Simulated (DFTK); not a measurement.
The system is CsH.

```
Cs H
1.0
     0.00000    3.18800    3.18800
     3.18800    0.00000    3.18800
     3.18800    3.18800    0.00000
Cs H
1 1
Cartesian
  0.0000 0.0000 0.0000
  3.1880 3.1880 3.1880
```

```yaml
Program: DFTK 0.8.2
Task: single point
Functional: PBEsol
Potentials_or_basis: dojo.nc.sr.pbesol.v0_4_1.standard.upf (PBEsol)
Cutoff: 980 eV
k_mesh: 7 × 7 × 7
Occupations: fermi-dirac, width 0.05 eV
Spin: no spin polarisation
```

On this cell: pressure -0.5 GPa; largest force zero by symmetry; band gap on the k mesh 2.41 eV, direct.

The same run follows on a disturbed copy (atoms moved at random, drawn with an rms of 0.05 Å):

```
CELL_PARAMETERS angstrom
0.00000 3.18800 3.18800
3.18800 0.00000 3.18800
3.18800 3.18800 0.00000
ATOMIC_POSITIONS crystal
Cs 0.00209 0.00962 0.00221
H 0.50240 0.49244 0.50701
```

Q: What does the disturbed cell give?

A: The energy moves by +0.6 meV/atom; pressure -0.5 GPa; largest force 0.032 eV/Å; band gap on the k mesh 2.41 eV, direct.

Forces in eV/Å, atoms in the order of the input:
```
Cs  -0.019  0.008 -0.025
H    0.019 -0.008  0.025
```

Caveats: spin-orbit coupling is left out, which moves the levels of the heavy elements; an odd mesh through Γ misses points on the zone boundary, where band edges often lie.

Cost: of two timed runs behind this (PBEsol single point; inputs of 2 atoms), the shorter took 68 s of wall time and the longer 12 min, on one thread of AMD EPYC 9R45 (Zen 5). Launch command: `julia --threads=1 run.jl`. The hosts were shared with other jobs, which can slow a run.
